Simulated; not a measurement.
Crystal: SrCl2.

```
CELL_PARAMETERS angstrom
0.00000 3.48835 3.48835
3.48835 0.00000 3.48835
3.48835 3.48835 0.00000
ATOMIC_POSITIONS crystal
Sr 0.00000 0.00000 0.00000
Cl 0.75000 0.75000 0.75000
Cl 0.25000 0.25000 0.25000
```

Base run:

- Program: an electronic-structure code
- Functional: LDA
- Potentials or basis: all-electron LAPW, scalar-relativistic
- Cutoff: 143 eV (chosen from the basis error)
- Basis error allowed: 0.002 eV/atom
- k mesh: 7 × 7 × 7
- Occupations: fermi-dirac, width 0.05 eV
- Spin: no spin polarisation

Its results: band gap on the k mesh 4.92 eV, indirect (least direct gap 5.23 eV); pressure -2.8 GPa.

Problem. After a change of settings the same cell gave: band gap on the k mesh 5.18 eV, indirect (least direct gap 5.48 eV); pressure -1.1 GPa. Which change was it?
A. functional from LDA to PBE
B. functional from LDA to r2SCAN
C. functional from LDA to PBEsol

Solution. C.

PBEsol binds less tightly than LDA, so the same cell stands under more pressure.

Wall time of the runs with 3 atoms in the input: PBEsol band structure, 4.7 s; LDA band structure, 4.8 s; PBE band structure, 5.7 s; r2SCAN band structure, 5.9 s. They ran on 2 threads of Arm Neoverse V2. This isn't a like-for-like benchmark. The hosts were shared with other jobs. The program was a development build.
